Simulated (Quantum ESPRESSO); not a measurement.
# AgBr (Fm-3m) in Quantum ESPRESSO: a series of runs, part 2 of 2

Quantum ESPRESSO 7.5.

## Step 3: Relaxation of cell and atoms, LDA, target pressure 2 GPa, at which the enthalpy is minimised

Input file pw.in:

```
&CONTROL
  calculation = 'vc-relax'
  prefix = 'pwscf'
  outdir = './tmp'
  pseudo_dir = './pseudo'
  tprnfor = .true.
  tstress = .true.
  disk_io = 'low'
  nstep = 40
  forc_conv_thr = 0.0004
  etot_conv_thr = 1d-05
/
&SYSTEM
  ibrav = 0
  nat = 2
  ntyp = 2
  ecutwfc = 69
  ecutrho = 506
  nbnd = 20
  input_dft = 'pz'
  occupations = 'smearing'
  smearing = 'fd'
  degauss = 0.00367493
/
&ELECTRONS
  conv_thr = 4d-10
  electron_maxstep = 120
  mixing_beta = 0.5
/
&IONS
  ion_dynamics = 'bfgs'
/
&CELL
  cell_dynamics = 'bfgs'
  press = 20
  press_conv_thr = 0.3
/
ATOMIC_SPECIES
Ag   107.8682 Ag_ONCV_PBE-1.0.oncvpsp.upf
Br    79.9040 br_pbe_v1.4.uspp.F.UPF
CELL_PARAMETERS angstrom
   0.0000000000    2.8701500000    2.8701500000
   2.8701500000    0.0000000000    2.8701500000
   2.8701500000    2.8701500000    0.0000000000
ATOMIC_POSITIONS crystal
Ag     0.0000000000    0.0000000000    0.0000000000
Br     0.5000000000    0.5000000000    0.5000000000
K_POINTS automatic
8 8 8 0 0 0
```

Potentials or basis: SSSP 1.3 efficiency PBE.

Started as:

```sh
$ OMP_NUM_THREADS=1 pw.x -in pw.in > pw.out
```

Results (log left out):

```
Free energy                                            : -4537.1591 eV
Relaxed volume                                         : 21.10 Å³/atom
Relaxed cell                                           : a = 3.908 Å, b = 3.908 Å, c = 3.908 Å, α = 60.00°, β = 60.00°, γ = 60.00°
Space group after relaxing (to 0.05 Å)                 : Fm-3m (No. 225)
Energy change on relaxing (the enthalpy is what falls) : -24.9 meV/atom
Ionic steps                                            : 6
Pressure after relaxing                                : 2.0 GPa
Band gap on the k mesh                                 : 0.34 eV, indirect (least direct gap 2.72 eV)
```

Step by step:
```
step  energy change (eV)  largest force (eV/Å)  pressure (GPa)  volume (Å³)
   1              0.0000                0.0000           -4.38        47.29
   2             -0.0349                0.0000           -2.95        45.76
   3             -0.0574                0.0000           -0.18        43.54
   4             -0.0464                0.0000            2.45        41.94
   5             -0.0501                0.0000            1.97        42.21
   6             -0.0499                0.0000            2.00        42.19
```

Final structure:
```
CELL_PARAMETERS angstrom
0.00000 2.76315 2.76315
2.76315 0.00000 2.76315
2.76315 2.76315 0.00000
ATOMIC_POSITIONS crystal
Ag 0.00000 0.00000 0.00000
Br 0.50000 0.50000 0.50000
```

Levels at points of the mesh, in eV from the valence-band top:
| k point | band 11 | band 12 | band 13 | band 14 | band 15 | band 16 |
| --- | --- | --- | --- | --- | --- | --- |
| (0.00, 0.00, 0.00) | -2.37 | -2.37 | -2.37 | 0.34 | 9.82 | 9.82 |
| (0.00, 0.00, -0.50) | -2.61 | 0.00 | 0.00 | 3.13 | 6.30 | 6.30 |
| (0.00, -0.50, -0.50) | -2.88 | -2.88 | -2.69 | 1.00 | 6.73 | 9.34 |

Caveat: the potentials were made for another functional, which shifts forces and pressure.

## Step 4: Relaxation of cell and atoms, LDA, target pressure 5 GPa, at which the enthalpy is minimised

Edit pw.in of step 3 so:

```diff
@@ -34,3 +34,3 @@
   cell_dynamics = 'bfgs'
-  press = 20
+  press = 50
   press_conv_thr = 0.3
```

Potentials or basis: SSSP 1.3 efficiency PBE.

Started as:

```sh
$ OMP_NUM_THREADS=1 pw.x -in pw.in > pw.out
```

pw.out:

```text
This program is part of the open-source Quantum ESPRESSO suite
     for quantum simulation of materials; please cite
         "P. Giannozzi et al., J. Phys.:Condens. Matter 21 395502 (2009);
         "P. Giannozzi et al., J. Phys.:Condens. Matter 29 465901 (2017);
         "P. Giannozzi et al., J. Chem. Phys. 152 154105 (2020);
     in publications or presentations arising from this work. More details at

     IMPORTANT: XC functional enforced from input :
     Exchange-correlation= PZ
                           (   1   1   0   0   0   0   0)
     Any further DFT definition will be discarded
     Please, verify this is what you really want

     Message from routine setup:
     using ibrav=0 with symmetry is DISCOURAGED, use correct ibrav instead

     G-vector sticks info
     --------------------
     sticks:   dense  smooth     PW     G-vecs:    dense   smooth      PW
     Sum        2053    1123    337                61527    24693    3943

     Using Slab Decomposition

     bravais-lattice index     =            0
     lattice parameter (alat)  =       7.6704  a.u.
     unit-cell volume          =     319.1100 (a.u.)^3
[... 1905 lines left out ...]
        k(    2) = (   0.0929357   0.0929357  -0.0929357), wk =   0.0312500
        k(    3) = (   0.1858714   0.1858714  -0.1858714), wk =   0.0312500
        k(    4) = (   0.2788072   0.2788072  -0.2788072), wk =   0.0312500
        k(    5) = (  -0.3717429  -0.3717429   0.3717429), wk =   0.0156250
        k(    6) = (   0.1858714  -0.0000000   0.0000000), wk =   0.0234375
[... 21 lines left out ...]
        k(   28) = (  -0.7434858   0.1858714   0.0000000), wk =   0.0468750
        k(   29) = (  -0.7434858   0.3717429  -0.0000000), wk =   0.0234375

     Dense  grid:    52873 G-vectors     FFT dimensions: (  54,  54,  54)

     Smooth grid:    21331 G-vectors     FFT dimensions: (  40,  40,  40)

     Initial potential from superposition of free atoms

     starting charge      25.9997, renormalised to      26.0000
     Starting wfcs are   14 randomized atomic wfcs +    6 random wfcs

     Self-consistent Calculation

     iteration #  1     ecut=    69.00 Ry     beta= 0.50
     Davidson diagonalization with overlap
     c_bands:  1 eigenvalues not converged
     c_bands:  1 eigenvalues not converged
     c_bands:  1 eigenvalues not converged
     ethr =  1.00E-06,  avg # of iterations = 15.5
[... 271 lines left out ...]
          total   stress  (Ry/bohr**3)                   (kbar)     P=       49.96
   0.00033960  -0.00000000  -0.00000000           49.96       -0.00       -0.00
  -0.00000000   0.00033960  -0.00000000           -0.00       49.96       -0.00
  -0.00000000  -0.00000000   0.00033960           -0.00       -0.00       49.96

=------------------------------------------------------------------------------=
   JOB DONE.
=------------------------------------------------------------------------------=
```

Hardware: 1 thread of Arm Neoverse V2, shared host.

Results:

```
Free energy                                            : -4537.1264 eV
Relaxed volume                                         : 20.34 Å³/atom
Relaxed cell                                           : a = 3.860 Å, b = 3.860 Å, c = 3.860 Å, α = 60.00°, β = 60.00°, γ = 60.00°
Space group after relaxing (to 0.05 Å)                 : Fm-3m (No. 225)
Energy change on relaxing (the enthalpy is what falls) : -8.5 meV/atom
Ionic steps                                            : 6
Pressure after relaxing                                : 5.0 GPa
Band gap on the k mesh                                 : 0.36 eV, indirect (least direct gap 2.89 eV)
```

Step by step:
| step | energy change (eV) | largest force (eV/Å) | pressure (GPa) | volume (Å³) |
| --- | --- | --- | --- | --- |
| 1 | 0.0000 | 0.0000 | -4.38 | 47.29 |
| 2 | -0.0461 | 0.0000 | -2.16 | 45.06 |
| 3 | -0.0449 | 0.0000 | 2.62 | 41.85 |
| 4 | -0.0085 | 0.0000 | 5.58 | 40.42 |
| 5 | -0.0175 | 0.0000 | 4.97 | 40.69 |
| 6 | -0.0171 | 0.0000 | 5.00 | 40.68 |

Final structure:
```
Ag Br
1.0
     0.00000    2.72971    2.72971
     2.72971    0.00000    2.72971
     2.72971    2.72971    0.00000
Ag Br
1 1
Direct
  0.00000 0.00000 0.00000
  0.50000 0.50000 0.50000
```

Caveat: the potentials were made for another functional, which shifts forces and pressure. Zero-point motion and thermal expansion aren't in these numbers.

## Step 5: Overview

```tsv
cell	gap on the mesh (eV)	pressure (GPa)
relaxed to 0.3 kbar	0.33	0.0
relaxed to 2 GPa	0.34	2.0
relaxed to 5 GPa	0.36	5.0
```

Alike in all rows: task relaxation of cell and atoms; level LDA; potentials or basis SSSP 1.3 efficiency PBE; no spin polarisation; k mesh 8 × 8 × 8; cutoff (eV) 939; smearing fermi-dirac 0.05 eV.

Caveats: the potentials were made for another functional, which shifts forces and pressure.

Absolute energies hang on the potentials; compare differences alone.
